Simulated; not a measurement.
**HRh: course of a relaxation**

These are results of an electronic-structure code, DFT PBEsol, scalar-relativistic, plane waves, PAW, not measurements. Settings: 420 eV cutoff, 14×14×10 k-mesh, Gaussian smearing of 0.10 eV, no spin polarisation.

What was changed: biaxial strain in the a-b plane, c and atoms relaxed: -3.0 %.

Command:

```bash
dft run input.yaml --threads 1 --pin off --max-ram 1331MiB --backend cpu --events-out ev --progress --plain --runs-dir out
```

Input:

```yaml
crystal:
  lattice:
    - [1.9350030488, 1.9350030488, 0.0]
    - [-1.9350030488, 1.9350030488, 0.0]
    - [0.0, 0.0, 4.061511554]
  atoms:
    - { symbol: H, position: [0.5, 0.5, 0.0] }
    - { symbol: H, position: [0.0, 0.0, 0.5] }
    - { symbol: Rh, position: [0.0, 0.0, 0.0] }
    - { symbol: Rh, position: [0.5, 0.5, 0.5] }
basis:
  ecutwfc: 420
kpoints:
  mp_grid: { grid: [14, 14, 10] }
hamiltonian:
  xc: pbesol
scf:
  occupations: { method: gaussian, width: 0.1 }
output:
  forces: true
  stress: true
  eigenvalues: true
  write_density: true
  write_potential: true
  elf: true
  volumetric_format: npy
relax:
  adjacent_minimum: "off"
  f_tol: 0.008
  max_steps: 40
  cell: { stress_tol: 0.015, fix: [a, b, gamma] }
```

F is the free energy. Steps run on the plane waves of an earlier cell, but the last one, and at times one on the way, on a freshly chosen basis, so a repeated geometry can differ a little in energy. The held parts of the cell keep their stress, so P needn't end at zero.

Steps:

```csv
step,F − F(1) (eV),largest force component (eV/Å),V (Å³/atom),P (GPa)
1,0.0000,0.000,7.604,12.92
2,-0.0123,0.000,7.782,6.52
3,-0.0128,0.000,7.757,7.37
4,-0.0128,0.000,7.755,7.43
5,-0.0136,0.000,7.755,7.44
```

Relaxed structure:

```xyz
4
Lattice="1.9350 1.9350 0.0000 -1.9350 1.9350 0.0000 0.0000 0.0000 4.1423" Properties=species:S:1:pos:R:3 pbc="T T T"
H     0.0000    1.9350    0.0000
H     0.0000    0.0000    2.0712
Rh    0.0000    0.0000    0.0000
Rh    0.0000    1.9350    2.0712
```

The structure is tetragonal, space group I4/mmm (No. 139). Conventional cell: a = 2.737 Å, b = 2.737 Å, c = 4.142 Å, α = 90.00°, β = 90.00°, γ = 90.00°. Around H (site symmetry 4/mmm) lie 6 Rh at 1.94 to 2.07 Å. Rh (site symmetry 4/mmm) is surrounded by 6 H at 1.94 to 2.07 Å.

The run converged. The run took of the order of 70 core-seconds.